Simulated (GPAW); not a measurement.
The system is CaF2.

```
Ca F
1.0
     3.74957    0.00000    0.00000
     0.00000    3.74957    0.00000
     0.00000    0.00000    3.02289
Ca F
1 2
Direct
  0.00000 0.00000 0.50000
  0.50000 0.00000 0.00000
  0.00000 0.50000 0.00000
```

The cell comes from a database or a generator and needn't be the stable form of this composition.

Base run:

```yaml
Program: GPAW 26.7.0
Functional: RPBE
Potentials_or_basis: the program's PAW data sets (release 1.2.1) made for this functional
Cutoff: 800 eV
Basis: pw
k_mesh: 7 × 7 × 9
Occupations: gaussian, width 0.1 eV
Spin: no spin polarisation
```

Its results: band gap on the k mesh 5.38 eV, indirect (least direct gap 5.91 eV); pressure 2.6 GPa.

Question: The run is repeated on the same cell with these changes: functional from RPBE to LDA. What comes out?

Answer: Band gap on the k mesh 4.97 eV, indirect (least direct gap 5.52 eV); pressure -9.2 GPa.

LDA binds more tightly than RPBE, so the same cell stands under less pressure.

Caveats: an odd mesh through Γ misses points on the zone boundary, where band edges often lie.

Wall-clock times with 3 atoms in the input: LDA single point, 28 s; RPBE single point, 33 s. They ran on one thread of Arm Neoverse V1. The times give a sense of scale, and aren't a controlled comparison. The hosts were shared, so the times are rough.
